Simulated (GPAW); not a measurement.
SnTe:

```
Te Sn
1.0
     0.00000    3.15085    3.15085
     3.15085    0.00000    3.15085
     3.15085    3.15085    0.00000
Te Sn
1 1
Direct
  0.50000 0.50000 0.50000
  0.00000 0.00000 0.00000
```

```yaml
Program: GPAW 26.7.0
Task: relaxation of cell and atoms
Functional: PBEsol
Dispersion: D4
Potentials_or_basis: PAW data sets generated in the run's folder for this functional
Cutoff: 600 eV
Basis: pw
k_mesh: 7 × 7 × 7
Occupations: fermi-dirac, width 0.05 eV
Spin: no spin polarisation
```

At the start: pressure -1.9 GPa; volume 31.28 Å³/atom.

Question: How do energy, volume and symmetry change on relaxing?

Answer: Over 3 steps the energy falls by 7.4 meV/atom and the volume is 29.98 Å³/atom (-4.1 %); space group Fm-3m (No. 225, to 0.05 Å).

Step by step:
```csv
step,energy change (eV),largest force (eV/Å),pressure (GPa),volume (Å³)
1,0.0000,0.0000,-1.87,62.56
2,-0.0051,0.0000,-1.53,62.08
3,-0.0148,0.0000,0.09,59.97
```

Final structure:
```
Te Sn
1.0
     0.00000    3.10671    3.10671
     3.10671    0.00000    3.10671
     3.10671    3.10671    0.00000
Te Sn
1 1
Cartesian
  3.1067 3.1067 3.1067
  0.0000 0.0000 0.0000
```

Caveat: the real-space grid changes only in steps as the cell moves.

The PBEsol+D4 cell relaxation behind this (2 atoms in its input) needed 69 s of wall time on one thread of Arm Neoverse V2. The host was shared with other jobs, which can slow a run.
